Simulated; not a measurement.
Theory: DFT PBE, scalar-relativistic, plane waves, PAW. All cells share a 420 eV cutoff and Γ-centred k meshes spaced at most 0.3 Å⁻¹ (0.19 for metals, 2π included).

Temperature and zero-point effects are left out. Larger cells and other orderings weren't all tried, so the list isn't exhaustive. For metals, differences of a few meV/atom aren't resolved. Spin–orbit coupling is left out. No run is spin-polarised.

4 distinct structures were compared, and only named types are asked about.

Problem. Which is lower for KPb, the NaTl (B32) or the rock salt structure, and by how much?

Solution. The NaTl (B32) structure, by 513 meV/atom. It takes 36.7 Å³/atom against 46.4.

Time and hardware: 6 of the runs behind this (PBE cell relaxation) needed 16 s to 35 min of wall time each (median 37 s), on 1 to 4 threads of Arm Neoverse N1 or Intel Xeon 6975P-C (Granite Rapids), where recorded. Some shared hosts; development build.
